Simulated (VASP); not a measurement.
The system is CdAs2.

```
Cd As
1.0
    -4.01906    4.01906    2.36282
     4.01906   -4.01906    2.36282
     4.01906    4.01906   -2.36282
Cd As
2 4
Direct
  0.75000 0.25000 0.50000
  0.00000 0.00000 0.00000
  0.37500 0.56329 0.68829
  0.31329 0.12500 0.68829
  0.87500 0.68671 0.31171
  0.43671 0.62500 0.31171
```

The cell is a database's computed one.

| Quantity | Value |
| --- | --- |
| Program | VASP 6.6.1 |
| Task | relaxation of cell and atoms |
| Functional | PBEsol |
| Potentials or basis | VASP PAW PBE potentials, release 64 (Cd, As) |
| Cutoff | 600 eV |
| k mesh | 8 × 8 × 8 |
| Occupations | gaussian, width 0.03 eV |
| Spin | no spin polarisation |

At the start: pressure -1.0 GPa; volume 25.44 Å³/atom.

Problem. Where does the relaxation end?

Solution. Over 9 steps the energy falls by 3.6 meV/atom and the volume is 24.68 Å³/atom (-3.0 %); space group I4_122 (No. 98, to 0.05 Å).

The path:
```tsv
step	energy change (eV)	largest force (eV/Å)	pressure (GPa)	volume (Å³)
1	0.0000	0.1438	-0.96	152.66
2	-0.0152	0.1915	0.13	149.33
3	-0.0155	0.1984	0.29	148.84
4	-0.0208	0.0253	-0.02	148.65
5	-0.0209	0.0116	-0.04	148.64
6	-0.0212	0.0095	-0.01	148.50
7	-0.0216	0.0067	0.03	148.29
8	-0.0216	0.0013	0.09	147.87
9	-0.0217	0.0039	0.04	148.09
```

Final structure:
```
Cd As
1.0
    -3.98183    3.98183    2.33505
     3.98183   -3.98183    2.33505
     3.98183    3.98183   -2.33505
Cd As
2 4
Direct
  0.75000 0.25000 0.50000
  0.00000 0.00000 0.00000
  0.37500 0.56654 0.69154
  0.31654 0.12500 0.69154
  0.87500 0.68346 0.30846
  0.43346 0.62500 0.30846
```

Caveat: the PAW data sets were made with another functional, which shifts forces and pressure a little.

The PBEsol cell relaxation behind this (6 atoms in its input) took 10 min on 4 MPI ranks of Intel Xeon Platinum 8375C (Ice Lake). The command was `mpirun -np 4 vasp_std > vasp.out`. The host was shared with other jobs.
